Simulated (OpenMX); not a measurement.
# KF (Carobbiite) (Fm-3m) in OpenMX: equation of state

Aim: energy against volume of KF (Carobbiite) in PBE, for its equilibrium volume and stiffness.

Program: OpenMX 3.8.5. These are calculated values, not measurements. Logs are shortened: lines on timing, memory, paths and dates and some standing lists are left out, and cuts for length are marked.

## 1. The structure

It takes space group Fm-3m (No. 225, cubic). Conventional cell: a = 5.344 Å, b = 5.344 Å, c = 5.344 Å, α = 90.00°, β = 90.00°, γ = 90.00°. K (site symmetry m-3m) has 6 F at 2.67 Å as nearest neighbours. F (site symmetry m-3m) has 6 K at 2.67 Å as nearest neighbours.

## 2. Single point, PBE, 19.07 Å³/atom

The input, KF.dat:

```
System.CurrrentDirectory             ./
System.Name                          KF
DATA.PATH                            ./DFT_DATA13
level.of.stdout                      1
level.of.fileout                     0
Species.Number                       2
<Definition.of.Atomic.Species
  K   K10.0-s3p2d1           K_PBE13
  F   F6.0-s2p2d1            F_PBE13
Definition.of.Atomic.Species>

Atoms.Number                         2
Atoms.SpeciesAndCoordinates.Unit     FRAC
<Atoms.SpeciesAndCoordinates
    1  K     0.0000000000    0.0000000000    0.0000000000   4.500  4.500
    2  F     0.5000000000    0.5000000000    0.5000000000   3.500  3.500
Atoms.SpeciesAndCoordinates>

Atoms.UnitVectors.Unit               Ang
<Atoms.UnitVectors
     0.0000000000    2.6718500000    2.6718500000
     2.6718500000    0.0000000000    2.6718500000
     2.6718500000    2.6718500000    0.0000000000
Atoms.UnitVectors>

scf.XcType                           GGA-PBE
scf.SpinPolarization                 off
scf.ElectronicTemperature            580.226
scf.energycutoff                     400.0
scf.maxIter                          100
scf.EigenvalueSolver                 band
scf.Kgrid                            9 9 9
scf.Mixing.Type                      rmm-diisk
scf.Init.Mixing.Weight               0.05
scf.Min.Mixing.Weight                0.001
scf.Max.Mixing.Weight                0.3
scf.Mixing.History                   25
scf.Mixing.StartPulay                8
scf.criterion                        1.0e-8
MD.Type                              nomd
```

Potentials or basis: OpenMX 2013 PBE set, K10.0-s3p2d1, F6.0-s2p2d1, fixed grid of 36 × 36 × 36 points.

The run is started by

```sh
$ openmx KF.dat -nt 1 > KF.std
```

KF.out:

```text
Required cutoff energy (Ryd) for 3D-grids = 400.0000
      Used cutoff energy (Ryd) for 3D-grids = 376.3086, 376.3086, 376.3086
  Num. of grids of a-, b-, and c-axes = 36, 36, 36

  Num.Grid1.    36
  Num.Grid2.    36
  Num.Grid3.    36

  Cell_Volume =    257.432113023556 (Bohr^3)
  GridVol     =      0.005517663602 (Bohr^3)
  Cell vectors (bohr) of the grid cell (gtv)
    gtv_a =  0.000000000000,  0.140251788405,  0.140251788405
    gtv_b =  0.140251788405,  0.000000000000,  0.140251788405
    gtv_c =  0.140251788405,  0.140251788405,  0.000000000000
    |gtv_a| =  0.198345981310
    |gtv_b| =  0.198345981310
    |gtv_c| =  0.198345981310

***********************************************************

***********************************************************
                  SCF history at MD= 1
***********************************************************

   SCF=   1  NormRD=  1.000000000000  Uele= -12.138825787005
   SCF=   2  NormRD=  1.401392233239  Uele= -12.036841674183
   SCF=   3  NormRD=  1.335976856764  Uele= -12.008668395801
   SCF=   4  NormRD=  0.659371122320  Uele= -11.716559434762
   SCF=   5  NormRD=  0.333097051842  Uele= -11.515854549742
   SCF=   6  NormRD=  0.282228696486  Uele= -11.428926335819
   SCF=   7  NormRD=  0.211224427304  Uele= -11.406479823861
   SCF=   8  NormRD=  0.150932377599  Uele= -11.394311303638
   SCF=   9  NormRD=  0.007634078505  Uele= -11.361273790351
   SCF=  10  NormRD=  0.005056183248  Uele= -11.356137487729
   SCF=  11  NormRD=  0.000328650114  Uele= -11.356763508331
   SCF=  12  NormRD=  0.000076808956  Uele= -11.356865376900
   SCF=  13  NormRD=  0.000016157123  Uele= -11.356827962253
   SCF=  14  NormRD=  0.000002177740  Uele= -11.356819647311
   SCF=  15  NormRD=  0.000000265193  Uele= -11.356818504238
   SCF=  16  NormRD=  0.000000029983  Uele= -11.356818364563
   SCF=  17  NormRD=  0.000000002414  Uele= -11.356818348144
   SCF=  18  NormRD=  0.000000000302  Uele= -11.356818346881

***********************************************************
        Total energy (Hartree) at MD = 1
***********************************************************

  Uele.        -11.356818346881

  Ukin.         28.013686078671
  UH0.        -877.168965360454
  UH1.           0.028496195737
  Una.         -29.035154629401
  Unl.           0.887273818257
  Uxc0.         -5.044091186975
  Uxc1.         -5.044091186975
  Ucore.       833.980067382615
  Uhub.          0.000000000000
  Ucs.           0.000000000000
  Uzs.           0.000000000000
[... 83 lines left out ...]
    3   -0.71395140446491  -0.71395140446491
    4   -0.71395140016645  -0.71395140016645
    5   -0.71394627227424  -0.71394627227424
    6   -0.36681164130207  -0.36681164130207
    7   -0.36670403757594  -0.36670403757594
    8   -0.36670403420693  -0.36670403420693
    9   -0.13791361016559  -0.13791361016559
   10    0.03269539190723   0.03269539190723
   11    0.03320166116327   0.03320166116327
   12    0.03320166853513   0.03320166853513
   13    0.08842893463573   0.08842893463573
   14    0.08842893862475   0.08842893862475
   [... 13 higher levels ...]

***********************************************************
                   Mulliken populations
***********************************************************

  Total spin moment (muB)   0.000000000

                    Up spin      Down spin     Sum           Diff
      1    K      4.153184932  4.153184932   8.306369864   0.000000000
      2    F      3.846815068  3.846815068   7.693630136   0.000000000

 Sum of MulP: up   =     8.00000 down          =     8.00000
              total=    16.00000 ideal(neutral)=    16.00000

  Decomposed Mulliken populations

    1    K          Up spin      Down spin     Sum           Diff
            multiple
  s           0    1.010133747  1.010133747   2.020267494   0.000000000
   sum over m      1.010133747  1.010133747   2.020267494   0.000000000
  s           1    0.063580383  0.063580383   0.127160765   0.000000000
   sum over m      0.063580383  0.063580383   0.127160765   0.000000000
  s           2   -0.000693270 -0.000693270  -0.001386540   0.000000000
   sum over m     -0.000693270 -0.000693270  -0.001386540   0.000000000
   sum over m+mul  1.073020860  1.073020860   2.146041719   0.000000000
  px          0    0.997952198  0.997952198   1.995904396   0.000000000
  py          0    0.997952201  0.997952201   1.995904403   0.000000000
  pz          0    0.997952203  0.997952203   1.995904406   0.000000000
   sum over m      2.993856602  2.993856602   5.987713205   0.000000000
  px          1    0.002440598  0.002440598   0.004881195   0.000000000
  py          1    0.002440614  0.002440614   0.004881228   0.000000000
  pz          1    0.002440635  0.002440635   0.004881270   0.000000000
   sum over m      0.007321847  0.007321847   0.014643693   0.000000000
   sum over m+mul  3.001178449  3.001178449   6.002356898   0.000000000
  d3z^2-r^2   0    0.022903072  0.022903072   0.045806143   0.000000000
  dx^2-y^2    0    0.022903087  0.022903087   0.045806175   0.000000000
  dxy         0    0.011059821  0.011059821   0.022119641   0.000000000
  dxz         0    0.011059822  0.011059822   0.022119645   0.000000000
  dyz         0    0.011059822  0.011059822   0.022119643   0.000000000
   sum over m      0.078985624  0.078985624   0.157971247   0.000000000
   sum over m+mul  0.078985624  0.078985624   0.157971247   0.000000000

    2    F          Up spin      Down spin     Sum           Diff
            multiple
  s           0    0.976115784  0.976115784   1.952231569   0.000000000
   sum over m      0.976115784  0.976115784   1.952231569   0.000000000
  s           1    0.001665842  0.001665842   0.003331685   0.000000000
   sum over m      0.001665842  0.001665842   0.003331685   0.000000000
   sum over m+mul  0.977781627  0.977781627   1.955563253   0.000000000
  px          0    0.950968180  0.950968180   1.901936359   0.000000000
  py          0    0.950968235  0.950968235   1.901936471   0.000000000
  pz          0    0.950968239  0.950968239   1.901936478   0.000000000
   sum over m      2.852904654  2.852904654   5.705809308   0.000000000
  px          1    0.004398967  0.004398967   0.008797935   0.000000000
  py          1    0.004398970  0.004398970   0.008797940   0.000000000
  pz          1    0.004398970  0.004398970   0.008797940   0.000000000
   sum over m      0.013196907  0.013196907   0.026393815   0.000000000
   sum over m+mul  2.866101561  2.866101561   5.732203123   0.000000000
  d3z^2-r^2   0    0.001207365  0.001207365   0.002414731   0.000000000
  dx^2-y^2    0    0.001207368  0.001207368   0.002414736   0.000000000
  dxy         0    0.000172382  0.000172382   0.000344764   0.000000000
  dxz         0    0.000172382  0.000172382   0.000344764   0.000000000
  dyz         0    0.000172382  0.000172382   0.000344764   0.000000000
   sum over m      0.002931880  0.002931880   0.005863760   0.000000000
   sum over m+mul  0.002931880  0.002931880   0.005863760   0.000000000

***********************************************************
       xyz-coordinates (Ang) and forces (Hartree/Bohr)
***********************************************************

<coordinates.forces
  2
    1     K     0.00000   0.00000   0.00000   0.000000000079  0.000000000001 -0.000000000000
    2     F     2.67185   2.67185   2.67185  -0.000000000079 -0.000000000001  0.000000000000
coordinates.forces>

***********************************************************
       Fractional coordinates of the final structure
***********************************************************

     1      K     0.00000000000000   0.00000000000000   0.00000000000000
     2      F     0.50000000000000   0.50000000000000   0.50000000000000
```

Wall time 3.2 min (1 thread of Intel Xeon Platinum 8488C (Sapphire Rapids), shared host); peak memory 0.97 GiB.

Results:

```
Free energy            : -1452.6194 eV
Band gap on the k mesh : 6.23 eV, direct
Mulliken charges       : K +0.69; F -0.69 e
```

Caveat: Mulliken charges move with the basis; an odd mesh through Γ misses points on the zone boundary, where band edges often lie; the basis of atomic orbitals isn't converged, which shifts pressures, moduli and gaps.

## 3. Single point, PBE, 18.69 Å³/atom (volume scaled by 0.98)

KF.dat: that of step 2 with these lines changed.

```diff
@@ -20,5 +20,5 @@
 <Atoms.UnitVectors
-     0.0000000000    2.6718500000    2.6718500000
-     2.6718500000    0.0000000000    2.6718500000
-     2.6718500000    2.6718500000    0.0000000000
+     0.0000000000    2.6539175805    2.6539175805
+     2.6539175805    0.0000000000    2.6539175805
+     2.6539175805    2.6539175805    0.0000000000
 Atoms.UnitVectors>
@@ -28,3 +28,2 @@
 scf.ElectronicTemperature            580.226
-scf.energycutoff                     400.0
 scf.maxIter                          100
@@ -40 +39,3 @@
 MD.Type                              nomd
+scf.Ngrid                            36 36 36
+scf.energycutoff                     400.0
```

Potentials or basis: OpenMX 2013 PBE set, K10.0-s3p2d1, F6.0-s2p2d1, fixed grid of 36 × 36 × 36 points.

The run is started by

```sh
$ openmx KF.dat -nt 1 > KF.std
```

Wall time 3.4 min (1 thread of Intel Xeon Platinum 8488C (Sapphire Rapids), shared host); peak memory 0.99 GiB.

The run converged. Its results:

| Property | Result |
| --- | --- |
| Free energy | -1452.6116 eV |
| Band gap on the k mesh | 6.34 eV, direct |
| Mulliken charges | K +0.69; F -0.69 e |

Caveat: Mulliken charges move with the basis; an odd mesh through Γ misses points on the zone boundary, where band edges often lie; the basis of atomic orbitals isn't converged, which shifts pressures, moduli and gaps.

## 4. Single point, PBE, 19.46 Å³/atom (volume scaled by 1.02)

KF.dat: that of step 3 with these lines changed.

```diff
@@ -20,5 +20,5 @@
 <Atoms.UnitVectors
-     0.0000000000    2.6539175805    2.6539175805
-     2.6539175805    0.0000000000    2.6539175805
-     2.6539175805    2.6539175805    0.0000000000
+     0.0000000000    2.6895448865    2.6895448865
+     2.6895448865    0.0000000000    2.6895448865
+     2.6895448865    2.6895448865    0.0000000000
 Atoms.UnitVectors>
```

The run is started by

```sh
$ openmx KF.dat -nt 1 > KF.std
```

Wall time 3.3 min (1 thread of Intel Xeon Platinum 8488C (Sapphire Rapids), shared host); peak memory 0.94 GiB.

The run converged. Its results:

```
Free energy            : -1452.6238 eV
Band gap on the k mesh : 6.12 eV, direct
Mulliken charges       : K +0.69; F -0.69 e
```

Caveat: Mulliken charges move with the basis; an odd mesh through Γ misses points on the zone boundary, where band edges often lie; the basis of atomic orbitals isn't converged, which shifts pressures, moduli and gaps.

## 5. Single point, PBE, 18.31 Å³/atom (volume scaled by 0.96)

KF.dat: that of step 4 with these lines changed.

```diff
@@ -20,5 +20,5 @@
 <Atoms.UnitVectors
-     0.0000000000    2.6895448865    2.6895448865
-     2.6895448865    0.0000000000    2.6895448865
-     2.6895448865    2.6895448865    0.0000000000
+     0.0000000000    2.6357394923    2.6357394923
+     2.6357394923    0.0000000000    2.6357394923
+     2.6357394923    2.6357394923    0.0000000000
 Atoms.UnitVectors>
```

The run is started by

```sh
$ openmx KF.dat -nt 1 > KF.std
```

Run time: 3.5 min. Hardware: 1 thread of Intel Xeon Platinum 8488C (Sapphire Rapids), shared host; peak memory 0.99 GiB.

The run converged. Its results:

| Quantity | Value |
| --- | --- |
| Free energy | -1452.5999 eV |
| Band gap on the k mesh | 6.45 eV, direct |
| Mulliken charges | K +0.69; F -0.69 e |

Caveat: Mulliken charges move with the basis; an odd mesh through Γ misses points on the zone boundary, where band edges often lie; the basis of atomic orbitals isn't converged, which shifts pressures, moduli and gaps.

## 6. Single point, PBE, 19.84 Å³/atom (volume scaled by 1.04)

KF.dat: that of step 5 with these lines changed.

```diff
@@ -20,5 +20,5 @@
 <Atoms.UnitVectors
-     0.0000000000    2.6357394923    2.6357394923
-     2.6357394923    0.0000000000    2.6357394923
-     2.6357394923    2.6357394923    0.0000000000
+     0.0000000000    2.7070099531    2.7070099531
+     2.7070099531    0.0000000000    2.7070099531
+     2.7070099531    2.7070099531    0.0000000000
 Atoms.UnitVectors>
```

Potentials or basis: OpenMX 2013 PBE set, K10.0-s3p2d1, F6.0-s2p2d1, fixed grid of 36 × 36 × 36 points.

The run is started by

```sh
$ openmx KF.dat -nt 1 > KF.std
```

It took 3.2 min on 1 thread of Intel Xeon Platinum 8488C (Sapphire Rapids), shared host; peak memory 0.94 GiB.

It converged, with:

* Free energy: -1452.6252 eV
* Band gap on the k mesh: 6.01 eV, direct
* Mulliken charges: K +0.69; F -0.69 e

Caveat: Mulliken charges move with the basis; an odd mesh through Γ misses points on the zone boundary, where band edges often lie; the basis of atomic orbitals isn't converged, which shifts pressures, moduli and gaps.

## 7. Single point, PBE, 17.93 Å³/atom (volume scaled by 0.94)

KF.dat: that of step 6 with these lines changed.

```diff
@@ -20,5 +20,5 @@
 <Atoms.UnitVectors
-     0.0000000000    2.7070099531    2.7070099531
-     2.7070099531    0.0000000000    2.7070099531
-     2.7070099531    2.7070099531    0.0000000000
+     0.0000000000    2.6173071446    2.6173071446
+     2.6173071446    0.0000000000    2.6173071446
+     2.6173071446    2.6173071446    0.0000000000
 Atoms.UnitVectors>
```

The run is started by

```sh
$ openmx KF.dat -nt 1 > KF.std
```

Run time: 3.6 min. Hardware: 1 thread of Intel Xeon Platinum 8488C (Sapphire Rapids), shared host; peak memory 1 GiB.

The run converged. Its results:

- Free energy: -1452.5841 eV
- Band gap on the k mesh: 6.58 eV, direct
- Mulliken charges: K +0.70; F -0.70 e

Caveat: Mulliken charges move with the basis; an odd mesh through Γ misses points on the zone boundary, where band edges often lie; the basis of atomic orbitals isn't converged, which shifts pressures, moduli and gaps.

## 8. Single point, PBE, 20.22 Å³/atom (volume scaled by 1.06)

KF.dat: that of step 7 with these lines changed.

```diff
@@ -20,5 +20,5 @@
 <Atoms.UnitVectors
-     0.0000000000    2.6173071446    2.6173071446
-     2.6173071446    0.0000000000    2.6173071446
-     2.6173071446    2.6173071446    0.0000000000
+     0.0000000000    2.7242525196    2.7242525196
+     2.7242525196    0.0000000000    2.7242525196
+     2.7242525196    2.7242525196    0.0000000000
 Atoms.UnitVectors>
```

The run is started by

```sh
$ openmx KF.dat -nt 1 > KF.std
```

Wall time 3 min (1 thread of Intel Xeon Platinum 8488C (Sapphire Rapids), shared host); peak memory 0.91 GiB.

The run converged. Its results:

```yaml
Free_energy: -1452.6239 eV
Band_gap_on_the_k_mesh: 5.91 eV, direct
Mulliken_charges: K +0.69; F -0.69 e
```

Caveat: Mulliken charges move with the basis; an odd mesh through Γ misses points on the zone boundary, where band edges often lie; the basis of atomic orbitals isn't converged, which shifts pressures, moduli and gaps.

## 9. Equation of state, PBE

Potentials or basis: OpenMX 2013 PBE set, K10.0-s3p2d1, F6.0-s2p2d1, fixed grid of 36 × 36 × 36 points.

This step only gathers the single runs of the series.

Results:

```yaml
Equilibrium_volume: 19.83 Å³/atom
Bulk_modulus: 30 GPa
Pressure_derivative_of_the_bulk_modulus: "4.6 (rough: it moves with the points fitted)"
```

Energy against volume, from the lowest point:
```tsv
volume (Å³/atom)	energy (meV/atom)
17.929	20.53
18.311	12.64
18.692	6.81
19.074	2.89
19.455	0.72
19.837	0.00
20.218	0.67
```

Caveat: volumes in these bases differ from converged ones by about 1 %, for some elements by several; the basis of atomic orbitals isn't converged, which shifts pressures, moduli and gaps.
